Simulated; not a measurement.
## NbPS: single point with PBE

NbPS:

```
CELL_PARAMETERS angstrom
-1.71900 2.36250 5.94000
1.71900 -2.36250 5.94000
1.71900 2.36250 -5.94000
ATOMIC_POSITIONS crystal
Nb 0.62320 0.12320 0.50000
Nb 0.37680 0.87680 0.50000
S 0.21200 0.21200 0.00000
S 0.78800 0.78800 0.00000
P 0.76500 0.50000 0.26500
P 0.23500 0.50000 0.73500
```

```json
{
  "Program": "unnamed code",
  "Task": "single point",
  "Functional": "PBE",
  "Potentials or basis": "built-in PAW",
  "Cutoff": "420 eV (not typed: the program's choice for these potentials)",
  "k mesh": "10 × 10 × 10",
  "Occupations": "fermi-dirac, width 0.05 eV",
  "Spin": "no spin polarisation"
}
```

| Item | Value |
| --- | --- |
| Pressure | 2.5 GPa |
| Largest force | 0.234 eV/Å |
| Band gap on the k mesh | none (metal or under the smearing width) |

Forces in eV/Å, atoms in the order of the input:
```
Nb   0.000  0.000  0.234
Nb   0.000  0.000 -0.234
S    0.000  0.000  0.066
S    0.000  0.000 -0.066
P    0.000 -0.147  0.000
P    0.000  0.147  0.000
```

Stress tensor (GPa, compression positive):
```
2.17 0.00 0.00
0.00 1.69 0.00
0.00 0.00 3.51
```

Levels at points of the mesh, in eV from the Fermi level:
```csv
k point,band 22,band 23,band 24,band 25,band 26,band 27
"(0.00, 0.00, 0.00)",-1.90,-1.33,-0.42,0.04,0.15,1.38
"(0.00, 0.00, -0.50)",-2.48,-2.42,0.05,0.41,0.90,1.90
"(0.00, -0.50, 0.00)",-2.71,-2.45,-0.40,1.09,1.45,1.50
"(0.00, -0.50, -0.50)",-2.21,-1.98,-1.94,-0.55,0.62,0.95
"(-0.50, -0.50, -0.50)",-1.82,-1.59,-1.41,-0.35,1.24,1.43
```

It took 10 s on 2 threads of Intel(R) Xeon(R) Processor @ 2.70GHz (shared host), peak memory 0.65 GiB.
